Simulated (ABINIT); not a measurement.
# GaSb in ABINIT: the effect of target pressure

GaSb:

```
Sb Ga
1.0
     0.00000    3.05900    3.05900
     3.05900    0.00000    3.05900
     3.05900    3.05900    0.00000
Sb Ga
1 1
Cartesian
  4.5885 4.5885 4.5885
  0.0000 0.0000 0.0000
```

Alike in all runs:

| Item | Value |
| --- | --- |
| Program | ABINIT 10.8.3 (patched build) |
| Task | relaxation of cell and atoms |
| Functional | PBE |
| Potentials or basis | JTH PAW PBE v2.0 |
| Cutoff | 463 eV |
| k mesh | 8 × 8 × 8 |
| Occupations | fermi-dirac, width 0.05 eV |
| Spin | no spin polarisation |

Each run relaxes the cell or the atoms first.

Task: One run gave: relaxed volume 21.84 Å³/atom; gap on the mesh 0.38 eV. Which target pressure did it use?
A. 10 GPa
B. 20 GPa
C. 0 GPa
D. 30 GPa
E. 5 GPa

Result: D.

```csv
target pressure,relaxed volume (Å³/atom),gap on the mesh (eV)
0 GPa,30.01,none
5 GPa,27.40,0.34
10 GPa,25.69,0.64
20 GPa,23.40,0.54
30 GPa,21.84,0.38
```

Caveats: spin-orbit coupling is left out, which moves the levels of the heavy elements (some runs); the volume moved by over 15 % (some runs); the atomic spheres overlap (some runs).

A k mesh can miss the band edges.

A gap of «none» marks a metal or a gap under the smearing width.

Cost: 5 timed runs behind this (PBE cell relaxation; inputs of 2 atoms) needed 1.7 to 2.7 min of wall time each (median 2.3 min), on one thread of Arm Neoverse V2. Launch command: `abinit run.abi > log 2>&1`. The hosts were shared with other jobs, which can slow a run.
